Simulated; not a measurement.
**InCl: what symmetry allows forces and stress to be**

```
In Cl
1.0
     2.17160   -5.93077    0.24880
     2.17160    5.93077   -0.24880
     0.00000   -0.18177    4.40605
In Cl
2 2
Direct
  0.38648 0.61352 0.25357
  0.61561 0.38439 0.74841
  0.15177 0.84823 0.26520
  0.84615 0.15385 0.76481
```

Theory: DFT PBE, scalar-relativistic, plane waves, PAW.

Cutoff 420 eV; k points 8×8×6 on the computed 4-atom cell (Γ-centred); Gaussian smearing, width 0.02 eV; no spin polarisation.

This distorted cell has space group Cm, with 2 operations.

Without a calculation: in which directions can each atom feel a force?

A force must be left unchanged by every operation that keeps its atom in place, so it lies in the space that those operations leave fixed. Atoms that the group maps onto each other feel forces of one size.
| atom | site symmetry | operations at the site | equivalent to atom | allowed force (Cartesian) |
| --- | --- | --- | --- | --- |
| In1 | m | 2 | 1 | in the plane normal to (1.00, 0.00, 0.00) |
| In2 | m | 2 | 2 | in the plane normal to (1.00, 0.00, 0.00) |
| Cl3 | m | 2 | 3 | in the plane normal to (1.00, 0.00, 0.00) |
| Cl4 | m | 2 | 4 | in the plane normal to (1.00, 0.00, 0.00) |

That leaves 8 independent force components of 12, tied by 2 conditions that the forces sum to zero, so 6 remain. A relaxation in this cell that keeps the symmetry moves the atoms in these directions alone.

And the stress tensor?

It must be invariant under the point group, which leaves 4 independent components: xz, xy vanish.

Do the computed values obey this?

Yes. Forces (eV/Å):
```
In1  0.000 -0.260  0.021
In2  0.000  0.328  0.027
Cl3  0.000  0.112 -0.034
Cl4  0.000 -0.179 -0.014
```

Stress (GPa, compression positive, xx yy zz yz xz xy): 2.10 3.19 2.09 0.85 0.00 0.00. The program imposes the same operations on density, forces and stress, so this confirms the analysis and is no independent test of the calculation.

The PBE single point behind this (4 atoms in its input) took 11 s on one thread (processor not recorded). Launch command: `dft run input.yaml --threads 1 --pin off --max-ram 1331MiB --backend cpu --events-out ev --progress --plain --runs-dir out`. The program was a development build.
